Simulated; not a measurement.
Calculated gradients around a point defect for MoS2 with W replacing Mo

Defect: W replacing Mo, neutral cell, 54 atoms; a supercell of MoS2 (space group P6_3/mmc) built from a structure deposited in the COD, with the ions relaxed around the defect (PBE).

Space group P-6m2 (No. 187); a = 9.4200, c = 12.5300 Å, γ = 120.00°.

```csv
site,Wyckoff,site symmetry,x,y,z
W,1a,-6m2,0.0000,0.0000,0.0000
Mo2,6l,m..,0.9997,0.3334,0.0000
Mo6,1c,-6m2,0.3333,0.6667,0.0000
Mo8,1e,-6m2,0.6667,0.3333,0.0000
Mo10,3k,mm2,0.1111,0.8889,0.5000
Mo12,3k,mm2,0.1111,0.5556,0.5000
Mo14,3k,mm2,0.4444,0.2222,0.5000
S19,2g,3m.,0.0000,0.0000,0.3745
S20,12o,1,0.0000,0.3333,0.3745
S24,2h,3m.,0.3333,0.6667,0.3745
S26,2i,3m.,0.6667,0.3333,0.3745
S28,6n,.m.,0.1111,0.8889,0.8743
S30,6n,.m.,0.1110,0.5555,0.8744
S32,6n,.m.,0.4447,0.2223,0.8744
```

One atom of each set is listed.

The numbers come from a DFT calculation (PBE, plane waves and PAW (field gradients read without the response of the frozen cores, which leaves them typically 4 to 6 % off), scalar-relativistic, 420 eV cutoff, Γ-centred 3×3×2 k-points, Fermi–Dirac smearing 0.01 eV).

C_Q = eQV_zz/h, which is 24.18 MHz for Q = 1 b and V_zz = 10²¹ V/m²; η = (V_xx − V_yy)/V_zz.

Moments used: Q(33S) = -69.40 mb; Q(95Mo) = -22.00 mb. A dash for C_Q marks nuclei without such a moment.

(1) List the sites by distance from the defect with their parameters.

Results:

(1) The run is not spin-polarised.

```tsv
site	atoms alike	distance (Å)	to the next image (Å)	V_zz (10²¹ V/m²)	η	C_Q (MHz)
W	1	0.00	9.42	-17.64	0.00	–
S28	6	2.40	8.06	-4.78	0.18	8.03
Mo2	6	3.14	6.28	-7.12	0.13	3.79
S32	6	3.95	6.72	-5.04	0.02	8.45
S19	2	4.69	7.84	-5.11	0.00	8.57
S30	6	5.05	5.05	-5.17	0.03	8.68
Mo6	1	5.44	5.44	-7.15	0.00	3.80
Mo8	1	5.44	5.44	-7.11	0.00	3.78
S20	12	5.65	7.84	-5.11	0.00	8.58
Mo10	3	6.52	6.52	-7.23	0.00	3.85
S24	2	7.18	7.18	-5.12	0.00	8.59
S26	2	7.18	7.18	-5.11	0.00	8.58
Mo12	3	7.89	7.89	-7.23	0.00	3.85
```

The nearest sites are listed, then the nearest (where missing) and the farthest of each element: 13 of 14 sites, with |V_zz| up to 7.24 on the others.

In the pure host the sites of Mo and S aren't cubic and carry a gradient already, which isn't given here, so their values aren't the defect's effect alone.

The impurity has 6 S at 2.40 Å.

The defect repeats with the cell of 54 atoms, so it feels its images. S30, Mo6, Mo8, Mo10, S24, S26 and Mo12 lie about as near to a second image as to the first, so V_zz and η there (zeros too) aren't those beside a lone defect. The relaxation keeps the site symmetry -6m2 of the start, so the impurity can't leave its site; a start off the site could end lower. Without spin–orbit coupling the gradients at and beside W can be off by some per cent, at some sites by more.

Run time: the run behind this (54 atoms in its input) took 2.1 min of wall time on 4 threads of Intel Xeon Platinum 8488C (Sapphire Rapids), with a peak memory of 6.1 GiB. Command: `dft run input.yaml --threads 4 --pin off --max-ram 8192MiB --backend cpu --events-out ev --progress --plain --runs-dir out`. The machine was shared, so the time is rough. The program was a development build.
